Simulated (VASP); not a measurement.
Wanted: the native input for a VASP 6.6.1 run.

```
Task                   : single point
Functional             : PBE
Potentials or basis    : VASP PAW PBE potentials, release 64 (Bi_d, Yb, I, O)
Cutoff                 : 520 eV
k mesh                 : 7 × 7 × 3
Occupations            : fermi-dirac, width 0.05 eV
Spin                   : collinear spin, ferromagnetic start
Starting moments       : [0.0, 0.0, 1.0, 0.0, 0.0, 0.0, 0.0, 0.0] μB
Further INCAR settings : ALGO = Normal; EDIFF = 1e-07; NBANDS = 56
```

The structure of YbBi2IO4 lies in POSCAR:

```
YbBi2IO4
1.0
    3.8750000000      0.0000000000      0.0000000000
    0.0000000000      3.8750000000      0.0000000000
    0.0000000000      0.0000000000      9.5480000000
Bi Yb I O
2 1 1 4
Direct
    0.5085220000      0.5109480000      0.2623440000
    0.4987680000      0.4998850000      0.7440040000
   -0.0050220000      0.0001950000      0.0013940000
   -0.0146220000     -0.0048740000      0.5000830000
   -0.0147050000      0.4883720000      0.1390720000
    0.4917840000     -0.0040990000      0.1448450000
    0.0038900000      0.5123270000      0.8577410000
    0.4989770000     -0.0135460000      0.8609550000
```

The cell isn't the ideal one: atoms moved at random, drawn with an rms of 0.05 Å.

One way to write it, as run:

INCAR

```
PREC = Accurate
ENCUT = 520
EDIFF = 1E-7
ISMEAR = -1
SIGMA = 0.05
LREAL = F
LASPH = T
NELM = 150
ALGO = Normal
ISIF = 2
LWAVE = F
LCHARG = F
ISPIN = 2
MAGMOM = 0 0 1 0 0 0 0 0
LORBIT = 11
LMAXMIX = 6
GGA = PE
NBANDS = 56
```

KPOINTS

```
Automatic mesh
0
Gamma
  7 7 3
```

Potentials or basis: VASP PAW PBE potentials, release 64 (Bi_d, Yb, I, O).

Command:

```sh
$ cat potpaw_PBE.64/Bi_d/POTCAR potpaw_PBE.64/Yb/POTCAR potpaw_PBE.64/I/POTCAR potpaw_PBE.64/O/POTCAR > POTCAR
$ mpirun -np 1 vasp_std > vasp.out
```

Results of the run:

```json
{"Pressure": "4.2 GPa", "Largest force": "0.648 eV/Å", "Band gap on the k mesh": "none (metal or under the smearing width)", "Net moment": "1.00 μB per cell", "Site moments": "Bi +0.00; Yb +0.77; I +0.01; O +0.04 μB", "Valence electrons inside the program's atomic spheres": "Bi 12.60, 12.61; Yb 21.96; I 4.33; O 5.01, 5.02"}
```

Caveat: spin-orbit coupling is left out, which moves the levels of the heavy elements; without U or exact exchange the f levels are misplaced, which can close gaps and shift moments and volumes.

Wall time 53 min on 1 thread of AMD EPYC 9R45 96-Core Processor (Zen 5) (shared host), peak memory 0.93 GiB.
